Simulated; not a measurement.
## BaF2 with Na replacing Ba: field gradients at two levels of theory

Cell: a supercell of BaF2 (fluorite type, Fm-3m) built from a Materials Project structure (computed, not necessarily an observed phase), with the ions relaxed around the defect (PBE).

Space group Fm-3m (No. 225); a = 12.4515 Å.

| site | Wyckoff | site symmetry | x | y | z |
| --- | --- | --- | --- | --- | --- |
| Na | 4a | m-3m | 0.0000 | 0.0000 | 0.0000 |
| Ba2 | 24d | m.mm | 0.2500 | 0.2500 | 0.0000 |
| Ba8 | 4b | m-3m | 0.5000 | 0.5000 | 0.5000 |
| F9 | 32f | .3m | 0.1250 | 0.1250 | 0.1250 |
| F12 | 32f | .3m | 0.6250 | 0.3750 | 0.3750 |

One atom of each set is listed; the run and its k-mesh use a cell of 24 atoms with edges of 8.80, 8.80, 8.80 Å.

First run. All values are calculated (DFT, PBE, plane waves and PAW, scalar-relativistic, collinear spin, 420 eV cutoff, Γ-centred 3×3×3 k-points, Fermi–Dirac smearing 0.01 eV), not measured. Start moments as typed (μB): 1 on each Na, none on the rest.

```
site  V_zz (10²¹ V/m²)     η  m (μB)
  Na              0.00     –    0.00
 Ba2              1.25  0.44    0.00
  F9              0.38  0.00    0.11
 F12            -0.074  0.00    0.01
```

Second run. The same atoms and settings, except that the functional is r2SCAN and the cutoff is 500 eV.

Question: Given the first result, estimate the second.

Answer: 

```tsv
site	V_zz	η	change of V_zz	m (μB)
Na	0.00	–	0.00	0.00
Ba2	1.35	0.49	+0.10	0.00
F9	0.48	0.00	+0.10	0.12
F12	-0.072	0.00	0.00	0.01
```

The largest change of V_zz is on F9, from 0.38 to 0.48. Other sites without a gradient aren't listed.

The defect repeats with the cell of 24 atoms, so it feels its images: sites between two images don't show the values beside a lone defect, and zeros or small values of η there can come from the images' arrangement. The relaxation keeps the site symmetry m-3m of the start, so the impurity can't leave its site; a distortion that would localise the partly filled state isn't explored. The defect cell has no gap above 0.1 eV on its mesh, so the values can hang on the smearing and the k-mesh. Without spin–orbit coupling (the program notes it for Ba) the gradients can shift by some per cent, and by up to a factor of two, as the program warns. The run lost most of its start moments on Na; a state with other moments may lie lower.
For the second run: The program didn't check the stability of this electronic state in full, so a lower one may lie near.

Of two timed runs behind this (inputs of 24 atoms), the shorter took 49 s of wall time and the longer 94 s, on one thread of Intel Xeon 6975P-C (Granite Rapids). Launch command: `dft run input.yaml --threads 1 --pin off --max-ram 3072MiB --backend cpu --events-out ev --progress --plain --runs-dir out`. The hosts were shared, and the program was a development build.
